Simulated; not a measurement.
# Ionic part of the dielectric constant of SiO2, mode by mode

All numbers below come from DFT PBE, scalar-relativistic, plane waves, PAW. Cutoff 420 eV, 6×6×4 k-points (Γ-centred), fixed occupations. No spin polarisation. Phonons by linear response, acoustic sum rule imposed.

It takes space group P3_121 (No. 152, trigonal). The conventional cell has a = 5.022 Å, b = 5.022 Å, c = 5.510 Å, α = 90.00°, β = 90.00°, γ = 120.00°. Si (site symmetry 2) is surrounded by 4 O at 1.63 Å. O (site symmetry 1) is surrounded by 2 Si at 1.63 Å.

The primitive cell has V = 120.38 Å³ and ε∞,yy = 2.424. Each polar mode adds Δε = (4.92064×10⁷/V)·S/ν² along y, with S its oscillator strength in e²/amu, ν in cm⁻¹ and V in Å³.

Q: From these modes, find each Δε and ε0,yy.
```csv
ν (cm⁻¹),S_yy (e²/amu)
245.4,0.00565
372.9,0.1142
414.0,0.3777
660.0,0.01482
758.1,0.1498
1029.2,1.9
1130.3,0.01336
```

A:
```csv
ν (cm⁻¹),Δε
245.4,0.04
372.9,0.34
414.0,0.90
660.0,0.01
758.1,0.11
1029.2,0.73
1130.3,0.00
```

The sum is 2.133, so ε0,yy = 4.56; the run's tensor has 4.56.

Q: Where do the longitudinal modes lie for a wave vector along y?

A: At 246, 380, 472, 661, 769, 1129, 1192 cm⁻¹. The Lyddane–Sachs–Teller product Π(ν_LO/ν_TO)² = 1.88 matches ε0/ε∞ = 1.88.

Cost: 1 run of about 5.4 core-minutes, on Intel Xeon 6975P-C (Granite Rapids) (shared hosts).

The lattice contributes more to the static response than the electronic susceptibility does, and its largest share comes from the mode at 414.0 cm⁻¹, not from the strongest oscillator at 1029.2 cm⁻¹. The latter is the antisymmetric Si–O–Si stretch, in which oppositely charged Si and O move against each other along stiff, polar covalent bonds. It carries a large dipole but yields little to a static field. Bending of the flexible corner-linked tetrahedra costs far less energy, so a smaller oscillator strength polarises the crystal more.

The longitudinal mode at 1192 cm⁻¹ should not be read as a large splitting of the weak mode at 1130.3 cm⁻¹. That mode lies inside the broad polar splitting of the strong stretch, and the macroscopic field mixes the two, so the upper longitudinal mode probably inherits most of the strong stretch's character. The response along the trigonal axis involves polar modes of another symmetry and doesn't follow from these values.
